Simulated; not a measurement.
A calculation with the program of Cu (native input, structure typed inline):

input.yaml

```yaml
crystal:
  lattice:
    - [-1.44279332, 1.44279332, 1.37608145]
    - [1.44279332, -1.44279332, 1.37608145]
    - [1.44279332, 1.44279332, -1.37608145]
  atoms:
    - { symbol: Cu, position: [0.0, 0.0, 0.0] }
hamiltonian:
  xc: { exchange: pbe, correlation: none }
  pseudopotentials: { kind: paw, source: dft }
kpoints:
  mp_grid: { grid: [13, 13, 13] }
scf:
  occupations: { method: tetrahedron }
output:
  forces: true
  stress: true
```

Potentials or basis: built-in PAW earlier set.

Command:

```sh
$ dft run input.yaml --threads 1 --pin off --max-ram 2560MiB --backend cpu --events-out ev --progress --plain --runs-dir out
```

This isn't the form of Cu at room conditions, which is fcc.

Task: Write the same calculation in another form: native input, structure by space group and Wyckoff sites.

Result: As run:

input.yaml

```yaml
crystal:
  lattice: { a: 2.88558664, b: 2.88558664, c: 2.7521629, alpha: 90.0, beta: 90.0, gamma: 90.0 }
  space_group: 139
  reduce_to_primitive: true
  atoms:
    - { symbol: Cu, wyckoff: "2a", position: [0.0, 0.0, 0.0] }
hamiltonian:
  xc: { exchange: pbe, correlation: none }
  pseudopotentials: { kind: paw, source: dft }
kpoints:
  mp_grid: { grid: [13, 13, 13] }
scf:
  occupations: { method: tetrahedron }
output:
  forces: true
  stress: true
```

Potentials or basis: built-in PAW earlier set.

Run with:

```bash
$ dft run input.yaml --threads 1 --pin off --max-ram 2560MiB --backend cpu --events-out ev --progress --plain --runs-dir out
```

Both were run:

|  | native input, structure typed inline | native input, structure by space group and Wyckoff sites |
| --- | --- | --- |
| Pressure | 30.1 GPa | 30.1 GPa |
| Band gap on the k mesh | none (metal or under the smearing width) | none (metal or under the smearing width) |

Keys that steer only the numerical path or the files written may differ.

Caveat: the pressure on the cell as given is tens of GPa; the PAW data sets come from PBE, with cores solved anew for the run's functional, which leaves a small shift of forces and pressure; with tetrahedron occupations forces and stress needn't match the slope of the energy.

Timing: of two timed runs behind this, the shorter took 4.1 s of wall time and the longer 4.4 s, on one thread of Arm Neoverse V2. The hosts were shared, and the program was a development build.
